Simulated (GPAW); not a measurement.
Crystal: TaRu.

```xyz
2
Lattice="3.0530 0.0000 0.0000 0.0000 3.0530 0.0000 0.0000 0.0000 3.3890" Properties=species:S:1:pos:R:3 pbc="T T T"
Ta    1.5265    1.5265    1.6945
Ru    0.0000    0.0000    0.0000
```

```yaml
Program: GPAW 26.7.0
Task: relaxation of cell and atoms
Functional: PBEsol
Potentials_or_basis: PAW data sets generated in the run's folder for this functional
Cutoff: 600 eV
Basis: pw
k_mesh: 6 × 6 × 6
Occupations: fermi-dirac, width 0.05 eV
Spin: no spin polarisation
```

At the start: pressure -5.3 GPa; volume 15.79 Å³/atom.

Problem. How do energy, volume and symmetry change on relaxing?

Solution. Over 5 steps the energy falls by 5.5 meV/atom and the volume is 15.48 Å³/atom (-2.0 %); space group P4/mmm (No. 123, to 0.05 Å).

The path:
| step | energy change (eV) | largest force (eV/Å) | pressure (GPa) | volume (Å³) |
| --- | --- | --- | --- | --- |
| 1 | 0.0000 | 0.0000 | -5.34 | 31.59 |
| 2 | -0.0087 | 0.0000 | -2.45 | 31.23 |
| 3 | -0.0109 | 0.0000 | 0.11 | 30.94 |
| 4 | -0.0110 | 0.0000 | 0.07 | 30.94 |
| 5 | -0.0110 | 0.0000 | -0.05 | 30.97 |

Final structure:
```
Ta Ru
1.0
     3.02451    0.00000    0.00000
     0.00000    3.02451    0.00000
     0.00000    0.00000    3.38542
Ta Ru
1 1
Direct
  0.50000 0.50000 0.50000
  0.00000 0.00000 0.00000
```

Caveat: the real-space grid changes only in steps as the cell moves.

Cost: the PBEsol cell relaxation behind this (2 atoms in its input) took 48 s of wall time on one thread of Intel Xeon 6975P-C (Granite Rapids). The host was shared with other jobs, which can slow a run.
